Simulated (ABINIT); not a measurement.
The system is NaBi.

```
Bi Na
1.0
     3.40520    0.00000    0.00000
     0.00000    3.40520    0.00000
     0.00000    0.00000    4.86714
Bi Na
1 1
Cartesian
  0.0000 0.0000 0.0000
  1.7026 1.7026 2.4336
```

The cell is a database's computed one.

```yaml
Program: ABINIT 10.8.3 (patched build)
Task: relaxation of cell and atoms
Functional: PBEsol
Potentials_or_basis: JTH PAW PBE v2.0
Cutoff: 1088 eV
k_mesh: 6 × 6 × 4
Occupations: fermi-dirac, width 0.05 eV
Spin: no spin polarisation
```

At the start: pressure -0.4 GPa; volume 28.22 Å³/atom.

Q: How do energy, volume and symmetry change on relaxing?

A: Over 8 steps the energy falls by 7.5 meV/atom and the volume is 28.16 Å³/atom (-0.2 %); space group P4/mmm (No. 123, to 0.05 Å).

The path:
| step | energy change (eV) | largest force (eV/Å) | pressure (GPa) | volume (Å³) |
| --- | --- | --- | --- | --- |
| 1 | 0.0000 | 0.0000 | -0.44 | 56.44 |
| 2 | -0.0010 | 0.0000 | -0.38 | 56.36 |
| 3 | -0.0101 | 0.0000 | 0.55 | 55.12 |
| 4 | -0.0107 | 0.0000 | 0.60 | 55.07 |
| 5 | -0.0127 | 0.0000 | 0.68 | 55.17 |
| 6 | -0.0139 | 0.0000 | 0.47 | 55.53 |
| 7 | -0.0151 | 0.0000 | -0.01 | 56.34 |
| 8 | -0.0151 | 0.0000 | 0.00 | 56.32 |

Final structure:
```
Bi Na
1.0
     3.32507    0.00000    0.00000
     0.00000    3.32507    0.00000
     0.00000    0.00000    5.09438
Bi Na
1 1
Direct
  0.00000 0.00000 0.00000
  0.50000 0.50000 0.50000
```

Caveat: the PAW data sets were made with another functional, which shifts forces and pressure a little.

The PBEsol cell relaxation behind this (2 atoms in its input) took 9.3 min of wall time on one thread of Arm Neoverse V1. Command: `abinit run.abi > log 2>&1`. The host was shared with other jobs, which can slow a run.
